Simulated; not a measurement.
Orbital-resolved density of states of CsO

```yaml
crystal:
  lattice:
    - [-2.16100, 3.21500, 3.75850]
    - [2.16100, -3.21500, 3.75850]
    - [2.16100, 3.21500, -3.75850]
  atoms:
    - { symbol: Cs, position: [0.25000, 0.25000, 0.00000] }
    - { symbol: Cs, position: [0.75000, 0.75000, 0.00000] }
    - { symbol: O, position: [0.62000, 0.00000, 0.62000] }
    - { symbol: O, position: [0.38000, 0.00000, 0.38000] }
```

Atoms are numbered in the order listed.

The cell is COD entry 9008991, as deposited and not checked against the literature; nothing was relaxed.

Spin–orbit coupling is left out, though it moves levels of the heavy atoms by tenths of an eV or more.

Method: DFT, PBE, all-electron LAPW, scalar-relativistic.

Settings: a Γ-centred 8×8×8 k mesh, Fermi–Dirac smearing of 0.01 eV, basis error target 0.5 meV/atom, no spin polarisation.

States per eV for one atom of each kind, in 0.4 eV bins named by their centres, from the valence-band top, projected on a minimal set of Löwdin-orthogonalised atomic shells; orbitals are real harmonics on the Cartesian axes, equal curves share a column, and empty bins are left out, as is all above 5.9 eV, near the top of the computed bands.

Cs1 5p:

```
# E all pz px py
-9.4 2.15 0.95 0.59 0.61
-9.0 3.58 1.19 1.00 1.39
-8.6 2.90 0.64 1.51 0.75
-8.2 4.09 1.16 1.49 1.43
-7.8 1.57 0.80 0.17 0.60
-5.0 0.11 0.04 0.00 0.07
-3.4 0.27 0.11 0.15 0.02
-3.0 0.05 0.03 0.02 0.00
-0.6 0.03 0.00 0.00 0.03
-0.2 0.01 0.00 0.00 0.01
2.2 0.01 0.00 0.00 0.00
2.6 0.03 0.02 0.01 0.01
3.0 0.03 0.01 0.01 0.01
3.4 0.01 0.00 0.00 0.00
4.2 0.01 0.00 0.00 0.00
4.6 0.01 0.00 0.00 0.00
5.0 0.01 0.00 0.00 0.00
5.4 0.01 0.00 0.00 0.00
```

O3 2p:

```
# E all pz px py
-9.4 0.13 0.05 0.06 0.02
-9.0 0.15 0.06 0.05 0.04
-8.6 0.09 0.03 0.04 0.02
-8.2 0.08 0.03 0.02 0.03
-7.8 0.02 0.01 0.00 0.00
-5.0 2.13 0.00 0.01 2.12
-3.8 0.11 0.10 0.00 0.00
-3.4 3.88 1.96 1.92 0.01
-3.0 0.50 0.18 0.31 0.00
-0.6 4.08 1.79 2.28 0.00
-0.2 0.56 0.54 0.02 0.00
1.8 0.01 0.00 0.00 0.01
2.2 0.07 0.00 0.00 0.06
2.6 0.25 0.01 0.02 0.22
3.0 0.65 0.01 0.03 0.61
3.4 0.58 0.01 0.02 0.55
3.8 0.09 0.01 0.01 0.07
4.2 0.10 0.02 0.01 0.07
4.6 0.16 0.03 0.02 0.11
5.0 0.16 0.01 0.02 0.13
5.4 0.10 0.01 0.01 0.09
```

Cs1 6s:

```
# E all
-9.4 0.02
-9.0 0.05
-8.6 0.04
-8.2 0.03
-5.0 0.04
-3.8 0.01
-3.4 0.06
-3.0 0.01
-0.6 0.04
1.8 0.01
2.2 0.12
2.6 0.50
3.0 0.43
3.4 0.16
3.8 0.13
4.2 0.27
4.6 0.35
5.0 0.25
5.4 0.18
```

Time and hardware: the run behind this (4 atoms in its input) needed 13 min of wall time on one thread of Arm Neoverse V1, with a peak memory of 2.1 GiB. Launch command: `dft run input.yaml --threads 1 --pin off --max-ram 4096MiB --backend cpu --events-out ev --progress --plain --runs-dir out`. The host was shared, and the program was a development build.
